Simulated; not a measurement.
A relaxation computed with an electronic-structure code, from input to last step.

```yaml
crystal:
  lattice:
    - [4.7655136728, 0.0, 0.0]
    - [0.0, 4.7655136728, 0.0]
    - [0.0, 0.0, 9.2344387644]
  atoms:
    - { symbol: Ta, position: [0.0, 0.0, 0.1677272839] }
    - { symbol: Ta, position: [0.0, 0.0, 0.8322727161] }
    - { symbol: Ta, position: [0.5, 0.5, 0.3322727161] }
    - { symbol: Ta, position: [0.5, 0.5, 0.6677272839] }
    - { symbol: Mn, position: [0.0, 0.0, 0.5], spin: 4.45 }
    - { symbol: Mn, position: [0.5, 0.5, 0.0], spin: 4.45 }
    - { symbol: O, position: [0.1864381023, 0.8135618977, 0.0] }
    - { symbol: O, position: [0.3135618977, 0.3135618977, 0.5] }
    - { symbol: O, position: [0.6864381023, 0.6864381023, 0.5] }
    - { symbol: O, position: [0.8135618977, 0.1864381023, 0.0] }
    - { symbol: O, position: [0.2063571861, 0.7936428139, 0.3196600279] }
    - { symbol: O, position: [0.2063571861, 0.7936428139, 0.6803399721] }
    - { symbol: O, position: [0.2936428139, 0.2936428139, 0.1803399721] }
    - { symbol: O, position: [0.2936428139, 0.2936428139, 0.8196600279] }
    - { symbol: O, position: [0.7063571861, 0.7063571861, 0.8196600279] }
    - { symbol: O, position: [0.7063571861, 0.7063571861, 0.1803399721] }
    - { symbol: O, position: [0.7936428139, 0.2063571861, 0.6803399721] }
    - { symbol: O, position: [0.7936428139, 0.2063571861, 0.3196600279] }
basis:
  ecutwfc: 420
kpoints:
  mp_grid: { grid: [6, 6, 4] }
hamiltonian:
  xc: pbe
scf:
  occupations: { method: gaussian, width: 0.02 }
output:
  forces: true
  stress: true
  eigenvalues: true
  populations: true
  write_density: true
  write_potential: true
  elf: true
  volumetric_format: npy
magnetization:
  spin_polarized: true
relax:
  adjacent_minimum: "off"
  f_tol: 0.01
  max_steps: 30
  cell: { stress_tol: 0.1, fix: [volume] }
```

```bash
dft run input.yaml --threads 4 --pin off --max-ram 9216MiB --backend cpu --events-out ev --progress --plain --runs-dir out
```

These are results of an electronic-structure code, DFT PBE, scalar-relativistic, plane waves, PAW, not measurements.

The volume is held at 0.97 times that of the relaxed cell.

Of 5 frames 4 are shown, positions in Å and forces in eV/Å; the SCF threshold varies from step to step. Steps run on the plane waves of an earlier cell, with a Pulay correction in the pressure. The basis is chosen afresh for the last frame, the zero of the energies, and at times for earlier ones too; energy and pressure step there, also at an unchanged geometry.

```xyz
18
Lattice="4.7655 0.0000 0.0000 0.0000 4.7655 0.0000 0.0000 0.0000 9.2344" Properties=species:S:1:pos:R:3:forces:R:3 pbc="T T T" step=1 free_energy_over_end_meV_per_atom=2.06 pressure_GPa=7.48
Ta    0.0000    0.0000    1.5489    0.0000    0.0000   -0.0401
Ta    0.0000    0.0000    7.6856    0.0000    0.0000    0.0401
Ta    2.3828    2.3828    3.0684    0.0000    0.0000    0.0401
Ta    2.3828    2.3828    6.1661    0.0000    0.0000   -0.0401
Mn    0.0000    0.0000    4.6172    0.0000    0.0000    0.0000
Mn    2.3828    2.3828    0.0000    0.0000    0.0000    0.0000
O     0.8885    3.8770    0.0000    0.3215   -0.3215    0.0000
O     1.4943    1.4943    4.6172   -0.3215   -0.3215    0.0000
O     3.2712    3.2712    4.6172    0.3215    0.3215    0.0000
O     3.8770    0.8885    0.0000   -0.3215    0.3215    0.0000
O     0.9834    3.7821    2.9519   -0.0282    0.0282    0.2379
O     0.9834    3.7821    6.2826   -0.0282    0.0282   -0.2379
O     1.3994    1.3994    1.6653    0.0282    0.0282   -0.2379
O     1.3994    1.3994    7.5691    0.0282    0.0282    0.2379
O     3.3662    3.3662    7.5691   -0.0282   -0.0282    0.2379
O     3.3662    3.3662    1.6653   -0.0282   -0.0282   -0.2379
O     3.7821    0.9834    6.2826    0.0282   -0.0282   -0.2379
O     3.7821    0.9834    2.9519    0.0282   -0.0282    0.2379
18
Lattice="4.7608 0.0000 0.0000 0.0000 4.7608 0.0000 0.0000 0.0000 9.2526" Properties=species:S:1:pos:R:3:forces:R:3 pbc="T T T" step=2 free_energy_over_end_meV_per_atom=0.27 pressure_GPa=6.24
Ta    0.0000    0.0000    1.5487    0.0000    0.0000   -0.0353
Ta    0.0000    0.0000    7.7039    0.0000    0.0000    0.0353
Ta    2.3804    2.3804    3.0776    0.0000    0.0000    0.0353
Ta    2.3804    2.3804    6.1750    0.0000    0.0000   -0.0353
Mn    0.0000    0.0000    4.6263    0.0000    0.0000    0.0000
Mn    2.3804    2.3804    0.0000    0.0000    0.0000    0.0000
O     0.8970    3.8639    0.0000    0.0853   -0.0853    0.0000
O     1.4834    1.4834    4.6263   -0.0853   -0.0853    0.0000
O     3.2774    3.2774    4.6263    0.0853    0.0853    0.0000
O     3.8639    0.8970    0.0000   -0.0853    0.0853    0.0000
O     0.9790    3.7818    2.9677    0.0073   -0.0073    0.0959
O     0.9790    3.7818    6.2848    0.0073   -0.0073   -0.0959
O     1.4014    1.4014    1.6585   -0.0073   -0.0073   -0.0959
O     1.4014    1.4014    7.5940   -0.0073   -0.0073    0.0959
O     3.3594    3.3594    7.5940    0.0073    0.0073    0.0959
O     3.3594    3.3594    1.6585    0.0073    0.0073   -0.0959
O     3.7818    0.9790    6.2848   -0.0073    0.0073   -0.0959
O     3.7818    0.9790    2.9677   -0.0073    0.0073    0.0959
18
Lattice="4.7558 0.0000 0.0000 0.0000 4.7558 0.0000 0.0000 0.0000 9.2721" Properties=species:S:1:pos:R:3:forces:R:3 pbc="T T T" step=3 free_energy_over_end_meV_per_atom=0.02 pressure_GPa=5.62
Ta    0.0000    0.0000    1.5505    0.0000    0.0000   -0.0394
Ta    0.0000    0.0000    7.7216    0.0000    0.0000    0.0394
Ta    2.3779    2.3779    3.0856    0.0000    0.0000    0.0394
Ta    2.3779    2.3779    6.1865    0.0000    0.0000   -0.0394
Mn    0.0000    0.0000    4.6360    0.0000    0.0000    0.0000
Mn    2.3779    2.3779    0.0000    0.0000    0.0000    0.0000
O     0.8990    3.8569    0.0000    0.0057   -0.0057    0.0000
O     1.4790    1.4790    4.6360   -0.0057   -0.0057    0.0000
O     3.2769    3.2769    4.6360    0.0057    0.0057    0.0000
O     3.8569    0.8990    0.0000   -0.0057    0.0057    0.0000
O     0.9767    3.7791    2.9808    0.0031   -0.0031   -0.0009
O     0.9767    3.7791    6.2913    0.0031   -0.0031    0.0009
O     1.4012    1.4012    1.6553   -0.0031   -0.0031    0.0009
O     1.4012    1.4012    7.6168   -0.0031   -0.0031   -0.0009
O     3.3546    3.3546    7.6168    0.0031    0.0031   -0.0009
O     3.3546    3.3546    1.6553    0.0031    0.0031    0.0009
O     3.7791    0.9767    6.2913   -0.0031    0.0031    0.0009
O     3.7791    0.9767    2.9808   -0.0031    0.0031   -0.0009
18
Lattice="4.7566 0.0000 0.0000 0.0000 4.7566 0.0000 0.0000 0.0000 9.2692" Properties=species:S:1:pos:R:3:forces:R:3 pbc="T T T" step=5 free_energy_over_end_meV_per_atom=0.00 pressure_GPa=5.62
Ta    0.0000    0.0000    1.5488    0.0000    0.0000    0.0070
Ta    0.0000    0.0000    7.7204    0.0000    0.0000   -0.0070
Ta    2.3783    2.3783    3.0858    0.0000    0.0000   -0.0070
Ta    2.3783    2.3783    6.1834    0.0000    0.0000    0.0070
Mn    0.0000    0.0000    4.6346    0.0000    0.0000    0.0000
Mn    2.3783    2.3783    0.0000    0.0000    0.0000    0.0000
O     0.8996    3.8570    0.0000    0.0020   -0.0020    0.0000
O     1.4787    1.4787    4.6346   -0.0020   -0.0020    0.0000
O     3.2779    3.2779    4.6346    0.0020    0.0020    0.0000
O     3.8570    0.8996    0.0000   -0.0020    0.0020    0.0000
O     0.9771    3.7795    2.9795    0.0025   -0.0025    0.0025
O     0.9771    3.7795    6.2897    0.0025   -0.0025   -0.0025
O     1.4012    1.4012    1.6551   -0.0025   -0.0025   -0.0025
O     1.4012    1.4012    7.6140   -0.0025   -0.0025    0.0025
O     3.3553    3.3553    7.6140    0.0025    0.0025    0.0025
O     3.3553    3.3553    1.6551    0.0025    0.0025   -0.0025
O     3.7795    0.9771    6.2897   -0.0025    0.0025   -0.0025
O     3.7795    0.9771    2.9795   -0.0025    0.0025    0.0025
```

It took 3 min on 4 threads of Intel(R) Xeon(R) Platinum 8488C (Sapphire Rapids) (shared host), peak memory 1.4 GiB.

The state reached may not be the lowest one. Spin-orbit coupling is left out, which matters for the bands of heavy elements. The program reads another magnetic order as possibly lower. Moments started parallel, and an antiferromagnetic order may lie lower.